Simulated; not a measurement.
**Li on a Mg site in MgO, calculated**

All numbers are calculated (PBEsol, collinear spin where a state has unpaired electrons to hold, no spin-orbit coupling; PAW set soft_2, 420 eV, k-mesh 2×2×2 shifted by half a step), not measured.

The relaxed host crystal (Kohn–Sham gap 4.62 eV over the whole zone):

```
CELL_PARAMETERS angstrom
0.00000 2.10702 2.10702
2.10702 0.00000 2.10702
2.10702 2.10702 0.00000
ATOMIC_POSITIONS crystal
Mg 0.00000 0.00000 0.00000
O 0.50000 0.50000 0.50000
```

Supercell of 32 atoms, rows of the matrix [[1,1,1],[1,1,-3],[-3,1,1]] times the cell vectors; Li on a Mg site at (0.000, 0.000, 0.000) in fractions of the cell above. Atoms are relaxed at the host's cell; charged cells sit in a uniform background.

Task: How does the lattice relax around the defect, and where do the electrons go?

Result: Distances from the Li atom (Å), by shell of the perfect crystal:

```csv
shell,perfect crystal,charge 0,charge -1
6 O,2.11,2.15,2.15
```

```
charge  moment of the cell (μB)  moment on Li (μB)  gap of the cell on the mesh (eV)                                carriers
     0                     1.00               0.00                              0.00  in a band of the host or near its edge
    -1                     0.00               0.00                              6.06                       none in the bands
```

On this mesh the host's own supercell has a gap of 6.07 eV.

Task: What do these numbers say about the valence and the carriers?

Result: At charge 0 a carrier lies in a band of the host or at its edge (levels aligned by the semicore states), so it isn't shown to be bound to the defect (semilocal functionals spread carriers too far and can miss a bound one), and no level is taken from that state.

Task: Where are the charge-transition levels, and which charge is stable?

Result: No transition between neighbouring charges can be given. Lowest charge for a Fermi level at mid gap: -1, at the conduction band bottom: -1 (among the charges 0, -1). With the Fermi level at the valence band top the state -1 costs 3.61 eV, and 1.30 eV with the Fermi level at mid gap, which lies 2.31 eV above the valence band top; atoms are taken from and to the elements' standard states.

No formation energy is given for the neutral state, since the neutral cell holds a carrier in a band.

Relaxed cell at charge -1:

```
MgO Li_Mg charge -1
1.0
     4.2140    4.2140    4.2140
    -4.2140   -4.2140    4.2140
     4.2140   -4.2140   -4.2140
Li Mg O
1 15 16
Direct
  0.7500 0.2500 0.0000
  0.9974 0.0026 0.0000
  0.7500 0.4974 0.7526
  0.9974 0.2500 0.7526
  0.2553 0.0026 0.7526
  0.2500 0.7500 0.0000
  0.5026 0.4974 0.0000
  0.7500 0.0026 0.2474
  0.7500 0.7500 0.5000
  0.9974 0.4974 0.4947
  0.2500 0.2500 0.5000
  0.5026 0.0026 0.5053
  0.5026 0.7553 0.7526
  0.9974 0.7447 0.2474
  0.2447 0.4974 0.2474
  0.5026 0.2500 0.2474
  0.4946 0.2500 0.7446
  0.7500 0.9946 0.7446
  0.5000 0.5000 0.5000
  0.7500 0.2500 0.5000
  0.0000 0.0000 0.5000
  0.0000 0.7500 0.7500
  0.2500 0.5000 0.7500
  0.4946 0.9946 0.0000
  0.5000 0.7500 0.2500
  0.7500 0.5054 0.2554
  0.0054 0.2500 0.2554
  0.2500 0.0000 0.2500
  0.2500 0.7500 0.5000
  0.7500 0.7500 0.0000
  0.0054 0.5054 0.0000
  0.2500 0.2500 0.0000
```

Caveats: semilocal functionals make gaps too small, which shifts levels too; small supercell, so energies and levels can be off by tenths of an eV; the atoms kept the symmetry of the start, so a distorted state could lie lower; the program doubts the potential alignment, as is usual in cells this small.

Run times: 6 of the runs behind this took 0.65 to 14 s of wall time each (median 2.3 s), on 8 threads of Arm Neoverse V1. Among them: PBEsol single point (32 atoms), 1.4 s; PBEsol cell relaxation (2 atoms), 1.5 s; PBEsol phonon run, 4.1 s; PBEsol relaxation (2 runs, 32 atoms), 3 to 14 s each. Launch command: `dft run input.yaml --threads 8 --pin off --max-ram 16384MiB --backend cpu --events-out ev --progress --plain --runs-dir out`. Each time covers all that its run computed. The machines were shared, and the program was a development build.
